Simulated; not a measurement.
**Where the states of BaGaSnH lie**

```xyz
4
Lattice="4.6093 0.0000 0.0000 -2.3047 3.9918 0.0000 0.0000 0.0000 5.3981" Properties=species:S:1:pos:R:3 pbc="T T T"
Ba    0.0000    2.6612    5.3973
Ga    0.0000    0.0000    2.2310
Sn    2.3047    1.3306    2.9190
H     0.0000    0.0000    0.4848
```

Structure from Materials Project entry mp-1018094 (possibly hypothetical), not relaxed further.

No spin–orbit coupling, which matters for the heavy atoms here.

Computed with DFT, r2SCAN, all-electron LAPW, scalar-relativistic.

Sampling and basis: a Γ-centred 9×9×7 k mesh, Fermi–Dirac smearing of 0.05 eV, basis error target 1 meV/atom, no spin polarisation.

States per eV and cell, averaged over 0.6 eV, from -9.4 to 3.6 eV, with energies (bin centres) from the valence-band top; empty bins are left out. The partial columns, the largest 5 alone, are projections on Löwdin-orthogonalised atomic shells (those that the program's projection atoms carry: the occupied ones and, for some elements, an empty d or f shell; other empty shells have no column), summed over atoms of an element. Weights on diffuse s and p shells depend on that basis and aren't pure angular character.

```csv
E (eV),total,Sn 5p,Ga 4p,Sn 5s,Ga 4s,H 1s
-9.2,0.44,0.02,0.02,0.15,0.14,0.02
-8.6,0.99,0.06,0.08,0.35,0.32,0.06
-8.0,1.38,0.13,0.15,0.47,0.43,0.10
-7.4,0.53,0.06,0.06,0.15,0.17,0.05
-6.8,0.50,0.04,0.10,0.19,0.09,0.06
-6.2,1.28,0.12,0.26,0.39,0.22,0.23
-5.6,1.27,0.06,0.29,0.30,0.12,0.40
-5.0,0.28,0.01,0.06,0.06,0.01,0.11
-3.8,0.89,0.21,0.28,0.01,0.06,0.27
-3.2,1.58,0.45,0.50,0.03,0.12,0.40
-2.6,0.98,0.39,0.35,0.03,0.08,0.07
-2.0,1.44,0.66,0.57,0.03,0.07,0.03
-1.4,1.53,0.81,0.48,0.03,0.04,0.04
-0.8,3.43,2.23,0.48,0.07,0.04,0.21
-0.2,0.15,0.08,0.05,0.00,0.00,0.01
1.0,0.55,0.07,0.16,0.05,0.07,0.02
1.6,2.24,0.37,0.53,0.16,0.29,0.09
2.2,2.34,0.37,0.43,0.11,0.25,0.10
2.8,2.56,0.29,0.44,0.09,0.11,0.09
3.4,3.47,0.42,0.48,0.10,0.12,0.06
```

Which of the resolved shells contributes most in the top eV of the valence band?

Sn 5p, with 65 % of all states there; Ga 4p follows with 15 %.

Timing: the run behind this (4 atoms in its input) took 4.8 min (wall time) on one thread (processor not recorded). The program was a development build.
